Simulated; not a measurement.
# BaC2N2O2: ¹³⁵Ba NMR of the central transition

Cell: a measured structure from the Crystallography Open Database (COD) whose atoms were relaxed with PBE, the cell held.

Space group P-1 (No. 2); a = 7.0743, b = 7.0882, c = 9.0679 Å, α = 82.15°, β = 75.30°, γ = 60.69°.

```
site  Wyckoff  site symmetry       x       y       z
 Ba1       2i              1  0.3804  0.8088  0.3738
 Ba3       2i              1  0.2623  0.7834  0.8791
  C5       2i              1  0.9457  0.3433  0.7318
  C7       2i              1  0.0942  0.5747  0.6512
  C9       2i              1  0.7283  0.6939  0.6546
 C11       2i              1  0.7103  0.7564  0.0103
 N13       2i              1  0.1257  0.3754  0.7039
 N15       2i              1  0.9020  0.7362  0.6198
 N17       2i              1  0.7413  0.5021  0.7119
 N19       2i              1  0.8125  0.8526  0.9650
 O21       2i              1  0.5357  0.8494  0.6379
 O23       2i              1  0.2627  0.6114  0.6296
 O25       2i              1  0.9593  0.1585  0.7801
 O27       2i              1  0.5993  0.6619  0.0556
```

One atom of each set is listed.

Computed with an electronic-structure code: DFT, PBE, plane waves and PAW, scalar-relativistic, 420 eV cutoff, Γ-centred 4×4×3 k-points, Fermi–Dirac smearing 0.02 eV.

¹³⁵Ba has I = 3/2 and Q = 153.0 mb (Pyykkö 2018); at 23.5 T its Larmor frequency is ν₀ = 100.1 MHz (from the bare nuclear moment; shielding lowers the observed one by a per cent or two). Only the quadrupole interaction is simulated: positions count from each site's isotropic chemical shift, and shift anisotropy, dipolar and J coupling are left out.

Q: What does the ¹³⁵Ba spectrum (static powder) show for each site?

A: 

| site | first shell | C_Q (MHz) | η | P_Q (MHz) | δ_QIS (ppm) | breadth (kHz) |
| --- | --- | --- | --- | --- | --- | --- |
| Ba1 | 6 O at 2.70–2.98 Å, 3 N at 2.84–2.99 Å | -38.1 | 0.74 | 41.4 | -4277 | 3154 |
| Ba3 | 6 O at 2.68–3.07 Å, 3 N at 2.87–3.06 Å | 13.6 | 0.62 | 14.5 | -523 | 376 |

δ_QIS = −(ν_Q²/30ν₀²)[I(I+1) − 3/4](1 + η²/3) × 10⁶ ppm with ν_Q = 3|C_Q|/[2I(2I−1)]; it falls as 1/B₀² in ppm, and the breadth as 1/B₀ in kHz.

With ν_Q/ν₀ up to 0.19, terms beyond second order are no longer negligible.

Without spin–orbit coupling (the program notes it for Ba) the gradients can shift by some per cent, and by up to a factor of two, as the program warns. The database positions were far from equilibrium, so the relaxed structure may not be the compound's real one.

Timing: a run of the calculation behind this (28 atoms in its input) needed 4.8 min of wall time on one thread of Intel Xeon 6975P-C (Granite Rapids). Launch command: `dft run input.yaml --threads 1 --pin off --max-ram 3072MiB --backend cpu --events-out ev --progress --plain --runs-dir out`. The host was shared, and the program was a development build.
